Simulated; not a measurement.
Runs of the program on LaTe. Symmetry: Fm-3m, No. 225, cubic system. The conventional cell has a = 6.436 Å, b = 6.436 Å, c = 6.436 Å, α = 90.00°, β = 90.00°, γ = 90.00°. La (site symmetry m-3m) is surrounded by 6 Te at 3.22 Å. Te (site symmetry m-3m) has 6 La at 3.22 Å as nearest neighbours.

```tsv
task	level	cell	cutoff (eV)	smearing	gap on the mesh (eV)	pressure (GPa)	relaxed volume (Å³/atom)
relaxation of cell and atoms	PBE+D4	relaxed	-	fermi-dirac 0.05 eV	-	0.0	(b)
relaxation of cell and atoms	BLYP	relaxed	-	fermi-dirac 0.05 eV	-	0.0	36.43
single point	RPBE	as given	164	gaussian 0.1 eV	none	(a)	-
relaxation of cell and atoms	RPBE+D4	relaxed	-	fermi-dirac 0.05 eV	-	0.0	32.93
single point	PBE	as given	163	gaussian 0.02 eV	none	1.4	-
```

Alike in all rows: potentials or basis all-electron LAPW, scalar-relativistic; no spin polarisation; k mesh 7 × 7 × 7; basis error allowed 0.001 eV/atom.

Task: Estimate the missing entries.

Result: (a) 2.9; (b) 32.96.

A k mesh can miss the band edges, and the runs leave out spin-orbit coupling on La, Te.

A gap of «none» marks a metal or a gap under the smearing width.

Wall-clock times with 2 atoms in the input: PBE single point, 3.9 s; RPBE single point, 4.4 s; PBE+D4 cell relaxation, 12 s; RPBE+D4 cell relaxation, 13 s; BLYP cell relaxation, 16 s. They ran on 2 threads of Intel Xeon Platinum 8375C (Ice Lake). This isn't a like-for-like benchmark. The hosts were shared, and the program was a development build.
